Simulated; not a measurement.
Space group P-3m1 (No. 164). a = 4.238 Å, b = 4.238 Å, c = 5.260 Å, α = 90.00°, β = 90.00°, γ = 120.00°
| atom | site | symmetry | x | y | z |
| --- | --- | --- | --- | --- | --- |
| Ga | 1a | -3m. | 0.0000 | 0.0000 | 0.0000 |
| Ga | 2d | 3m. | 0.3333 | 0.6667 | 0.6435 |
| Pt | 2d | 3m. | 0.3333 | 0.6667 | 0.1669 |

Equation of state of this Ga₃Pt₂ structure (not necessarily the ground state), with shape and atoms relaxed at each volume where symmetry leaves them free. It has no gap at any of these volumes. All numbers below come from DFT r2SCAN, scalar-relativistic, plane waves, PAW.

Settings: cutoff 500 eV, Γ-centred mesh 12×12×8 on the computed 5-atom cell, Gaussian smearing of 0.10 eV; no spin polarisation.

```tsv
V (Å³/atom)	E − E(largest V) (meV/atom)	P (GPa)
14.400	82.96	27.29
14.891	13.44	18.41
15.382	-31.27	11.07
15.873	-55.50	5.01
16.364	-62.90	0.01
16.855	-56.47	-4.10
17.346	-38.60	-7.53
18.000	0.00	-11.20
```

Fit a third-order Birch–Murnaghan equation to E(V).

V0 = 16.36 Å³/atom, B0 = 151 GPa, B0' = 5.4.

Spin-orbit coupling is left out, which matters for the bands of heavy elements.

Wall-clock times with 5 atoms in the input, where recorded: r2SCAN fixed-volume relaxation (7 runs), 48 s to 2.7 min each on one thread of AMD EPYC 9R45 (Zen 5); r2SCAN cell relaxation, 8.1 min on one thread of Arm Neoverse V1. This isn't a like-for-like benchmark. The hosts were shared, so the times are rough. The program was a development build.
